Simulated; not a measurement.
CdTe:

```xyz
2
Lattice="0.0000 3.2050 3.2050 3.2050 0.0000 3.2050 3.2050 3.2050 0.0000" Properties=species:S:1:pos:R:3 pbc="T T T"
Te    4.8075    4.8075    4.8075
Cd    0.0000    0.0000    0.0000
```

- Program: an electronic-structure code
- Task: relaxation of cell and atoms
- Functional: BLYP
- Potentials or basis: all-electron LAPW, scalar-relativistic
- Basis error allowed: 0.001 eV/atom
- k mesh: 7 × 7 × 7
- Occupations: fermi-dirac, width 0.05 eV
- Spin: no spin polarisation

At the start: volume 32.92 Å³/atom.

**Question.** Where does the relaxation end?

**Answer.** Over 5 steps the energy falls by 106.5 meV/atom and the volume is 38.67 Å³/atom (+17.5 %); space group F-43m (No. 216, to 0.05 Å).

Step by step:
| step | energy change (eV) | largest force (eV/Å) | volume (Å³) |
| --- | --- | --- | --- |
| 1 | 0.0000 | 0.0000 | 65.84 |
| 2 | -0.2107 | 0.0000 | 75.95 |
| 3 | -0.2129 | 0.0000 | 76.98 |
| 4 | -0.2131 | 0.0000 | 77.34 |
| 5 | -0.2131 | 0.0000 | 77.34 |

Final structure:
```
CELL_PARAMETERS angstrom
0.00000 3.38160 3.38160
3.38160 0.00000 3.38160
3.38160 3.38160 0.00000
ATOMIC_POSITIONS crystal
Te 0.75000 0.75000 0.75000
Cd 0.00000 0.00000 0.00000
```

Caveat: the volume moved by over 15 %; the volume moved by +17 % from the deposited cell, more than functionals usually miss.

Run time: the BLYP cell relaxation behind this (2 atoms in its input) took 82 s of wall time on one thread of Intel Xeon at 2.5 GHz (Skylake/Cascade Lake), with a peak memory of 0.34 GiB. The command was `dft run input.yaml --threads 1 --pin off --max-ram 3072MiB --backend cpu --events-out ev --progress --plain --runs-dir out`. The host was shared, and the program was a development build.
